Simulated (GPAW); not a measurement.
Set up this calculation in GPAW 26.7.0, as an ASE script.

| Item | Value |
| --- | --- |
| Task | relaxation of cell and atoms |
| Functional | PBEsol |
| Dispersion | D3(BJ)+ATM |
| Potentials or basis | PAW data sets generated in the run's folder for this functional |
| Cutoff | 600 eV |
| Basis | pw |
| k mesh | 9 × 9 × 9 |
| Occupations | fermi-dirac, width 0.05 eV |
| Spin | no spin polarisation |
| Maxiter | 150 |
| Optimizer | BFGS |
| Fmax | 0.02 eV/Å |
| Max steps | 60 |
| Convergence | density=1e-05 forces=0.0001 |

ZrS:

```
CELL_PARAMETERS angstrom
0.00000 2.62500 2.62500
2.62500 0.00000 2.62500
2.62500 2.62500 0.00000
ATOMIC_POSITIONS crystal
Zr 0.00000 0.00000 0.00000
S 0.50000 0.50000 0.50000
```

One way to write it, as run:

run.py

```python
from ase import Atoms
from ase.calculators.mixing import SumCalculator
from ase.filters import FrechetCellFilter
from ase.io import write
from ase.optimize import BFGS
from dftd3.ase import DFTD3
from gpaw import GPAW, PW, setup_paths

setup_paths.insert(0, '.')

atoms = Atoms(['Zr', 'S'],
              cell=[[0.0, 2.625, 2.625],
                    [2.625, 0.0, 2.625],
                    [2.625, 2.625, 0.0]],
              scaled_positions=[[0.0, 0.0, 0.0],
                                [0.5, 0.5, 0.5]],
              pbc=True)

calc = GPAW(mode=PW(600),
            xc='PBEsol',
            kpts={'size': (9, 9, 9), 'gamma': True},
            occupations={'name': 'fermi-dirac', 'width': 0.05},
            nbands=19,
            convergence={'density': 1e-05, 'forces': 0.0001},
            maxiter=150,
            txt='gpaw.txt')
atoms.calc = SumCalculator([calc, DFTD3(damping='d3bj', params_tweaks=dict(method='pbesol', atm=True))])
opt = BFGS(FrechetCellFilter(atoms), trajectory='relax.traj', logfile='-')
done = opt.run(fmax=0.02, steps=60)
calc.write('gs.gpw')
write('result.traj', atoms)
print('Converged:', done)
print('Cell:', atoms.cell.cellpar().round(4))
print('Volume:', round(atoms.get_volume(), 4))
print(atoms.get_scaled_positions().round(5))
```

Potentials or basis: PAW data sets generated in the run's folder for this functional, pw.

The run is started by

```console
$ gpaw-setup -f PBEsol S Zr
$ OMP_NUM_THREADS=1 python run.py
```

Results of the run:

The relaxed volume is 16.70 Å³/atom and the relaxed cell is a = 3.615 Å, b = 3.615 Å, c = 3.615 Å, α = 60.00°, β = 60.00°, γ = 60.00°. The space group after relaxing (to 0.05 Å) is Fm-3m (No. 225). The energy gained by relaxing is 49.5 meV/atom. The ionic steps are 4, the pressure after relaxing is -0.1 GPa and the band gap on the k mesh is none (metal or under the smearing width). The dispersion energy per atom is -0.477 eV.

Caveat: the real-space grid changes only in steps as the cell moves; pairwise dispersion overbinds metals, which lowers pressure and volume.

Wall time 63 s on 1 thread of Arm Neoverse V2, on a shared host, peak memory 0.2 GiB.
